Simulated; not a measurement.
Crystal: MoPt3.

```
Pt Mo
1.0
     2.79287    0.00000    0.00000
     0.00000    4.56468    0.00000
     0.00000    0.00000    4.89781
Pt Mo
3 1
Direct
  0.00000 0.50000 0.84710
  0.50000 0.00000 0.65647
  0.50000 0.50000 0.33798
  0.00000 0.00000 0.15846
```

The cell comes from a database or a generator and needn't be the stable form of this composition.

Base run:

| Property | Result |
| --- | --- |
| Program | unnamed code |
| Functional | PBEsol |
| Potentials or basis | all-electron LAPW, scalar-relativistic |
| Cutoff | 272 eV |
| Density cutoff | 1089 eV |
| Basis error allowed | 0.001 eV/atom |
| k mesh | 9 × 6 × 6 |
| Occupations | fermi-dirac, width 0.05 eV |
| Spin | no spin polarisation |

Its results: pressure -10.8 GPa; largest force 0.060 eV/Å.

**Question.** The run is repeated on the same cell with these changes: functional from PBEsol to LDA; basis error allowed from 0.001 eV/atom to 0.002 eV/atom. What comes out?

**Answer.** Pressure -15.7 GPa; largest force 0.057 eV/Å.

Not every run made on this cell is shown here.

Wall time of the runs with 4 atoms in the input: PBEsol single point, 1.7 min on 2 threads of Intel Xeon 6975P-C (Granite Rapids); LDA band structure, 4.3 min on 2 threads of Arm Neoverse V2. Each time covers all that its run computed. The hosts were shared, and the program was a development build.
